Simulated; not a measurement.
**SrHg: all-electron results**

```
CELL_PARAMETERS angstrom
3.95500 0.00000 0.00000
0.00000 3.95500 0.00000
0.00000 0.00000 3.95500
ATOMIC_POSITIONS crystal
Sr 0.50000 0.50000 0.50000
Hg 0.00000 0.00000 0.00000
```

Atoms are numbered in the order listed.

The conventional cell has a = 3.955 Å, b = 3.955 Å, c = 3.955 Å, α = 90.00°, β = 90.00°, γ = 90.00°. Around Sr (atom 1) lie 8 Hg at 3.43 Å. Hg (atom 2) is surrounded by 8 Sr at 3.43 Å.

The cell is COD entry 1523313, as deposited and not checked against the literature; nothing was relaxed.

Spin–orbit coupling is left out, though it moves levels of the heavy atoms by tenths of an eV or more.

Levels of theory: DFT, PBE, all-electron LAPW, scalar-relativistic; DFT, PBE, PAW with the program's default frozen-core files, scalar-relativistic.

For LAPW: a Γ-centred 8×8×8 k mesh, Fermi–Dirac smearing of 0.08 eV, basis error target 1 meV/atom, no spin polarisation. PAW takes a cutoff of 420 eV at this cell. The runs share mesh, smearing and spin set-up. Values come from LAPW unless marked.

* Pressure at this cell: 1.31 GPa
* Band gap: none: bands cross the Fermi level, a metal
* Density of states at the Fermi level (0.2 eV bin): 1.24 states/eV per cell
* Löwdin charges (with 1.08 e of the cell spilling out of the atomic basis, so their sizes and signs hang on that basis): Sr1 0.79, Hg2 0.29 e
* Bader charges (from the PAW run): Sr1 +1.23, Hg2 -1.23 e
* Volume per atom: 30.93 Å³

Time and hardware: of two timed runs behind this (inputs of 2 atoms), the shorter took 10 s of wall time and the longer 11 s, on one thread (processor not recorded). The program was a development build.
